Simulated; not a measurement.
# YTe under compression and expansion

```
Y Te
1.0
     0.00000    3.04750    3.04750
     3.04750    0.00000    3.04750
     3.04750    3.04750    0.00000
Y Te
1 1
Direct
  0.00000 0.00000 0.00000
  0.50000 0.50000 0.50000
```

The cell is COD entry 9008769, as deposited and not checked against the literature; nothing was relaxed.

Spin polarisation is left out, and whether a magnetic state lies lower isn't shown here.

No spin–orbit coupling, which matters for the heavy atoms here.

Methods: DFT, PBE, all-electron LAPW, scalar-relativistic; DFT, PBE, PAW with the program's default frozen-core files, scalar-relativistic.

For LAPW: a Γ-centred 12×12×12 k mesh, Fermi–Dirac smearing of 0.05 eV, basis error target 0.5 meV/atom, no spin polarisation. PAW takes a cutoff of 420 eV at this cell. The runs share mesh, smearing and spin set-up. Plane-wave (PAW) pressures include the program's estimate of the Pulay term.

The cell above is scaled evenly, with fractional coordinates and shape held.

```
V/V(cell)  V (Å³/atom)  P, LAPW (GPa)  P, PAW (GPa)  free energy over the lowest listed, PAW (meV/atom)
   0.9405       26.619              ?             ?                                                   ?
   0.9700       27.454           4.76          4.76                                                26.1
   1.0000       28.303           2.42          2.41                                                 7.3
   1.0300       29.152           0.41          0.40                                                 0.0
   1.0600       30.001          -1.31         -1.32                                                 2.5
```

Q: Fill in the row V/V(cell) = 0.9405.

A: P, LAPW (GPa) = 7.46, P, PAW (GPa) = 7.45, free energy over the lowest listed, PAW (meV/atom) = 57.8.

Q: What do Birch–Murnaghan fits to the pressures give?

A: LAPW: V0 = 29.34 Å³/atom, B0 = 62 GPa, B0′ = 4.3; PAW: V0 = 29.34 Å³/atom, B0 = 62 GPa, B0′ = 4.3.

PAW's V0 lies -0.01 % from the all-electron value and its B0 0.0 %. Symmetry fixes shape and coordinates here, so this is the relaxed modulus.

Time and hardware: 10 timed runs behind this (inputs of 2 atoms) needed 7.3 to 41 s of wall time each (median 22 s), on one thread (processor not recorded). Launch command: `dft run input.yaml --threads 1 --pin off --max-ram 2048MiB --backend cpu --events-out ev --progress --plain --runs-dir out`. The program was a development build.
